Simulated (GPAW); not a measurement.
SrHg in GPAW: convergence with plane-wave cutoff (eV)

Crystal: SrHg.

```
Hg Sr
1.0
     3.95500    0.00000    0.00000
     0.00000    3.95500    0.00000
     0.00000    0.00000    3.95500
Hg Sr
1 1
Direct
  0.00000 0.00000 0.00000
  0.50000 0.50000 0.50000
```

| Item | Value |
| --- | --- |
| Program | GPAW 26.7.0 |
| Task | convergence study |
| Functional | PBE |
| Potentials or basis | GPAW PAW data sets (gpaw-data 1.2.1) |
| Cutoff | 200 eV |
| Basis | pw |
| k mesh | 7 × 7 × 7 |
| Occupations | fermi-dirac, width 0.05 eV |
| Spin | no spin polarisation |

These are the settings of the first run; the series varies plane-wave cutoff (eV), with any setting tied to it.

Hardware: 1 thread of Arm Neoverse V1, on a shared host.

Question: The values tried are 200, 250, 300, 350, 400, 500, 600, 800, 1000, loosest first. From which on does the energy stay within 1 meV/atom of the tightest run that finished?

Answer: From 800 on.

```tsv
plane-wave cutoff (eV)	energy less the tightest run, at zero smearing (meV/atom)	pressure (GPa)	SCF cycles	CPU time (s)	peak memory (GiB)
200	1078.67	-1.99	9	4.6	0.12
250	709.35	-5.51	10	5.6	0.13
300	328.13	-4.31	10	5.9	0.13
350	116.74	-1.14	10	9	0.13
400	36.98	0.83	10	8.1	0.14
500	4.75	1.90	10	13	0.15
600	1.28	2.00	10	16	0.16
800	0.05	2.03	10	22	0.18
1000	0.00	2.03	10	30	0.21
```

Against the tightest run, the pressure stays within 0.1 GPa from 600 on. The tightest run that finished is the yardstick and may itself not be fully converged.

Spin-orbit coupling is left out, which matters for the levels of Hg.
